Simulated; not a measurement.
The system is CrAgS2.

```
CELL_PARAMETERS angstrom
1.74870 1.00961 6.82700
-1.74870 1.00961 6.82700
0.00000 -2.01922 6.82700
ATOMIC_POSITIONS crystal
Ag 0.84400 0.84400 0.84400
Cr 0.00000 0.00000 0.00000
S 0.26590 0.26590 0.26590
S 0.72870 0.72870 0.72870
```

```yaml
Program: an electronic-structure code
Task: relaxation of cell and atoms
Functional: PBEsol
Potentials_or_basis: all-electron LAPW, scalar-relativistic
Basis_error_allowed: 0.002 eV/atom
k_mesh: 9 × 9 × 9
Occupations: fermi-dirac, width 0.05 eV
Spin: collinear spin, ferromagnetic start
Starting_moments: "[0.0, 3.0, 0.0, 0.0] μB"
```

At the start: volume 18.08 Å³/atom.

Question: Where does the relaxation end?

Answer: Over 5 steps the energy falls by 13.7 meV/atom and the volume is 17.44 Å³/atom (-3.5 %); space group R3m (No. 160, to 0.05 Å); moment 3.00 μB per cell.

The path:
```csv
step,energy change (eV),largest force (eV/Å),volume (Å³)
1,0.0000,0.5766,72.32
2,-0.0533,0.1458,70.09
3,-0.0547,0.0244,69.71
4,-0.0548,0.0040,69.75
5,-0.0548,0.0040,69.75
```

Final structure:
```
Ag Cr S
1.0
     1.73798    1.00342    6.66627
    -1.73798    1.00342    6.66627
     0.00000   -2.00684    6.66627
Ag Cr S
1 1 2
Cartesian
  0.0000 0.0000 16.9276
  0.0000 0.0000 -0.0198
  0.0000 0.0000 5.3190
  0.0000 0.0000 14.5430
```

Caveat: a cell with one magnetic atom can't hold antiferromagnetic order, which such compounds often take.

Run time: the PBEsol cell relaxation behind this (4 atoms in its input) took 4.2 min on 4 threads of Arm Neoverse V2, with a peak memory of 1.1 GiB. Launch command: `dft run input.yaml --threads 4 --pin off --max-ram 12288MiB --backend cpu --events-out ev --progress --plain --runs-dir out`. The host was shared, and the program was a development build.
